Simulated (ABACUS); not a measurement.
NaMgF3 under changes of volume

One of the cells (12.334 Å³/atom); the others are scaled copies at fixed shape and fractional positions:

```xyz
5
Lattice="3.9508 0.0000 0.0000 0.0000 3.9508 0.0000 0.0000 0.0000 3.9508" Properties=species:S:1:pos:R:3 pbc="T T T"
Mg    1.9754    1.9754    1.9754
Na    0.0000    0.0000    0.0000
F     0.0000    1.9754    1.9754
F     1.9754    0.0000    1.9754
F     1.9754    1.9754    0.0000
```

The cell comes from a database or a generator and needn't be the stable form of this composition.

```yaml
Program: ABACUS 3.10.1
Functional: PBE
Potentials_or_basis: PseudoDojo NC SR 0.4.1 PBE standard
Cutoff: 1211 eV
Density_cutoff: 4844 eV
Basis: plane waves
k_mesh: 7 × 7 × 7
Occupations: fermi-dirac, width 0.05 eV
Spin: no spin polarisation
```

```csv
volume (Å³/atom),energy over the lowest point (meV/atom),pressure (GPa),gap on the mesh (eV)
11.594,?,?,?
11.840,4.94,3.2,6.19
12.087,1.28,1.6,6.09
12.334,0.00,0.1,6.00
12.581,0.87,-1.2,5.90
12.827,3.67,-2.4,5.81
13.074,8.20,-3.5,5.72
```

Q: What does the run at 11.594 Å³/atom give?

A: Energy over the lowest point 11.25 meV/atom; pressure 5.0 GPa; gap on the mesh 6.30 eV.

Worked out: A Birch-Murnaghan fit of order 3 (a polynomial in V^(-2/3)) to the other rows has its minimum at 12.35 Å³/atom with B0 = V·E''(V) = 69 GPa and B' = 4.3. It gives 11.23 meV/atom at 11.594 Å³/atom, against the run's 11.25, and -dE/dV = 5.0 GPa, against 5.0. A straight line through the other rows of the gap, of slope -4.74 eV per unit of ln V, extrapolates to 6.29 eV, against the run's 6.30.

Energies are extrapolated to zero smearing.

Caveats: an odd mesh through Γ misses points on the zone boundary, where band edges often lie.

Time and hardware: 7 timed runs behind this (PBE equation of state; inputs of 5 atoms) needed 5.2 to 5.6 s of wall time each (median 5.4 s), on 4 MPI ranks of AMD EPYC 9R45 (Zen 5). Launch command: `OMP_NUM_THREADS=1 mpirun -np 4 abacus > log`. The hosts were shared with other jobs, which can slow a run.
